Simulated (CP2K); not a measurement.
TiP:

```
Ti P
1.0
     4.23391    0.00000    0.00000
    -2.11696    3.66667    0.00000
     0.00000    0.00000    4.87092
Ti P
2 2
Direct
  0.33333 0.66667 0.25000
  0.66667 0.33333 0.75000
  0.66667 0.33333 0.25000
  0.33333 0.66667 0.75000
```

The cell comes from a database or a generator and needn't be the stable form of this composition.

* Program: CP2K 2026.2
* Task: single point
* Functional: PBEsol
* Potentials or basis: POTENTIAL_UZH Ti GTH-PBE-q12, P GTH-PBE-q5; TZVP-MOLOPT-PBE-GTH basis
* Density cutoff: 6123 eV
* k mesh: 7 × 7 × 6
* Occupations: fermi-dirac, width 0.05 eV
* Spin: no spin polarisation

On this cell: pressure -2.8 GPa; largest force under 0.003 eV/Å; band gap on the k mesh none (metal or under the smearing width).

The same run follows on a disturbed copy (atoms moved at random, drawn with an rms of 0.05 Å):

```
CELL_PARAMETERS angstrom
4.23391 0.00000 0.00000
-2.11696 3.66667 0.00000
0.00000 0.00000 4.87092
ATOMIC_POSITIONS crystal
Ti 0.33613 0.66988 0.23484
Ti 0.66454 0.33241 0.74728
P 0.67269 0.34385 0.25306
P 0.32375 0.66626 0.75241
```

What does the disturbed cell give?

The energy (extrapolated to zero smearing) moves by +16.1 meV/atom; pressure -2.5 GPa; largest force 1.086 eV/Å; band gap on the k mesh none (metal or under the smearing width).

Forces on the atoms (eV/Å):
```
Ti  -0.090  0.155  1.072
Ti  -0.214  0.081  0.515
P   -0.036 -0.282 -0.554
P    0.339  0.048 -1.020
```

Stress tensor (GPa, compression positive):
```
-1.77  0.76  0.06
 0.76 -3.05 -0.09
 0.06 -0.09 -2.54
```

Caveats: the potentials were made for another functional, which shifts forces and pressure; the basis of atomic orbitals isn't converged, which shifts pressures, moduli and gaps.

Timing: of two timed runs behind this (PBEsol single point; inputs of 4 atoms), the shorter took 34 s of wall time and the longer 60 s, on 3 MPI ranks of Arm Neoverse V2. Launch command: `OMP_NUM_THREADS=1 mpirun -n 3 cp2k.psmp -i tip_scf.inp -o tip_scf.out`. The hosts were shared with other jobs.
